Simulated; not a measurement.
NbRh:

```xyz
2
Lattice="2.8420 0.0000 0.0000 0.0000 2.8420 0.0000 0.0000 0.0000 3.8090" Properties=species:S:1:pos:R:3 pbc="T T T"
Rh    1.4210    1.4210    1.9045
Nb    0.0000    0.0000    0.0000
```

```yaml
Program: an electronic-structure code
Task: single point
Functional: PBE
Potentials_or_basis: all-electron LAPW, scalar-relativistic
Cutoff: 247 eV (chosen from the basis error)
Basis_error_allowed: 0.001 eV/atom
k_mesh: 9 × 9 × 7
Occupations: fermi-dirac, width 0.05 eV
Spin: no spin polarisation
```

On this cell: pressure 7.3 GPa; largest force under 0.003 eV/Å; band gap on the k mesh none (metal or under the smearing width).

The same run follows on a disturbed copy (atoms moved at random, drawn with an rms of 0.05 Å):

```
Rh Nb
1.0
     2.84200    0.00000    0.00000
     0.00000    2.84200    0.00000
     0.00000    0.00000    3.80900
Rh Nb
1 1
Direct
  0.49796 0.49400 0.50008
  0.99886 0.01433 0.98273
```

Q: What changes?

A: The energy (extrapolated to zero smearing) moves by +13.3 meV/atom; pressure 7.9 GPa; largest force 0.645 eV/Å; band gap on the k mesh none (metal or under the smearing width).

Forces on the atoms (eV/Å):
```
Rh   0.012  0.270 -0.585
Nb  -0.012 -0.270  0.585
```

Stress tensor (GPa, compression positive):
```
 6.77  0.00 -0.02
 0.00  6.65 -0.56
-0.02 -0.56 10.25
```

Timing: of two timed runs behind this (PBE single point; inputs of 2 atoms), the shorter needed 38 s of wall time and the longer 4.7 min, on one thread of Arm Neoverse N1. Launch command: `dft run input.yaml --threads 1 --pin off --max-ram 3072MiB --backend cpu --events-out ev --progress --plain --runs-dir out`. The hosts were shared, and the program was a development build.
